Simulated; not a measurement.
## Property card for TePt

Level of theory: DFT PBE+D3(BJ), scalar-relativistic, plane waves, PAW.

Plane waves to 420 eV, a k mesh through Γ of 12×12×12 on the computed 4-atom cell and Gaussian smearing (0.10 eV); no spin polarisation.

The structure is relaxed at this level of theory with its symmetry kept. Whether it is the stable form of this composition wasn't checked.

```xyz
4
Lattice="1.9858 1.1465 6.5480 -1.9858 1.1465 6.5480 0.0000 -2.2930 6.5480" Properties=species:S:1:pos:R:3 pbc="T T T"
Te    0.0000    0.0000   11.7966
Te    0.0000    0.0000    7.8474
Pt    0.0000    0.0000   17.1043
Pt    0.0000    0.0000    2.5397
```

| Property | Result |
| --- | --- |
| Space group | R-3m (No. 166) |
| Volume per atom | 22.36 Å³ |
| Kohn–Sham band gap | none (metal) |
| Density of states at the Fermi level | 1.98 states/eV per cell |
| Löwdin character within 0.5 eV of the Fermi level | Te 5p 61 %, Pt 5d 27 %, unprojected 6 % |
| Bader charges (e) | Te (2 in the cell) 0.39, Pt (2 in the cell) -0.39 |

Spin-orbit coupling is left out, which matters for the bands of heavy elements.

Cost: a run of the PBE+D3(BJ) single point behind this (4 atoms in its input) needed 3.1 min of wall time on one thread (processor not recorded). The command was `dft run input.yaml --threads 1 --pin off --max-ram 2560MiB --backend cpu --events-out ev --progress --plain --runs-dir out`. The program was a development build.
